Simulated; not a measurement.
Runs of the program on PtS. The structure is tetragonal, space group P4_2/mmc (No. 131). Conventional cell: a = 3.494 Å, b = 3.494 Å, c = 6.116 Å, α = 90.00°, β = 90.00°, γ = 90.00°. Around Pt (site symmetry mmm) lie 4 S at 2.32 Å. S (site symmetry -4m2) has 4 Pt at 2.32 Å as nearest neighbours. The cell comes from a database or a generator and needn't be the stable form of this composition.

```csv
task,level,cell,k mesh,smearing,points for each segment of the path,atoms under strain,gap on the mesh (eV),pressure (GPa),relaxed volume (Å³/atom)
band structure,PBEsol,as given,8 × 8 × 5,fermi-dirac 0.05 eV,14,-,0.42,-3.0,-
elastic constants,LDA,as given,6 × 6 × 4,fixed,-,relaxed,0.38,-5.9,-
relaxation of cell and atoms,revPBE,relaxed,8 × 8 × 5,fermi-dirac 0.05 eV,-,-,0.39,0.0,19.37
relaxation of cell and atoms,RPBE+D3(BJ),relaxed,8 × 8 × 5,fermi-dirac 0.05 eV,-,-,(a),0.0,16.49
relaxation of cell and atoms,PBEsol,relaxed,8 × 8 × 5,fermi-dirac 0.05 eV,-,-,0.52,0.0,(c)
relaxation of cell and atoms,PBEsol+D4,relaxed,8 × 8 × 5,fermi-dirac 0.05 eV,-,-,(b),0.0,18.02
relaxation of cell and atoms,BLYP+D3(BJ),relaxed,8 × 8 × 5,fermi-dirac 0.05 eV,-,-,0.37,0.0,18.70
relaxation of cell and atoms,RPBE+D4,relaxed,8 × 8 × 5,fermi-dirac 0.05 eV,-,-,0.52,0.0,18.16
```

Alike in all rows: potentials or basis built-in PAW; no spin polarisation; cutoff (eV) 420.

Q: Estimate the missing entries.

A: (a) 0.31; (b) 0.57; (c) 18.32.

Caveats: spin-orbit coupling is left out, which moves the levels of the heavy elements; the PAW data sets come from PBE, with cores solved anew for the run's functional, which leaves a small shift of forces and pressure; odd divisions of the mesh miss points on the zone boundary, where band edges often lie, so the gap on the mesh can be too wide (some runs); the plane-wave basis is chosen anew once the cell has moved, so the energies of steps on either side of that aren't comparable (some runs); the cell is more than 3 GPa from zero pressure, which shifts response properties (some runs).

A k mesh can miss the band edges, and the runs leave out spin-orbit coupling on Pt.

Runs at the PBE level aren't shown here.

Timing: 8 timed runs behind this (inputs of 4 atoms) needed 8.8 to 57 s of wall time each (median 15 s), on one thread of Intel Xeon at 2.3 GHz. Among them: PBEsol band structure, 8.8 s; PBEsol cell relaxation, 14 s; PBEsol+D4 cell relaxation, 15 s; RPBE+D4 cell relaxation, 16 s; RPBE+D3(BJ) cell relaxation, 21 s; LDA elastic-constant run, 57 s. Launch command: `dft run input.yaml --threads 1 --pin off --max-ram 3584MiB --backend cpu --events-out ev --progress --plain --runs-dir out`. The times give a sense of scale, and aren't a controlled comparison. The hosts were shared, so the times are rough. The program was a development build.
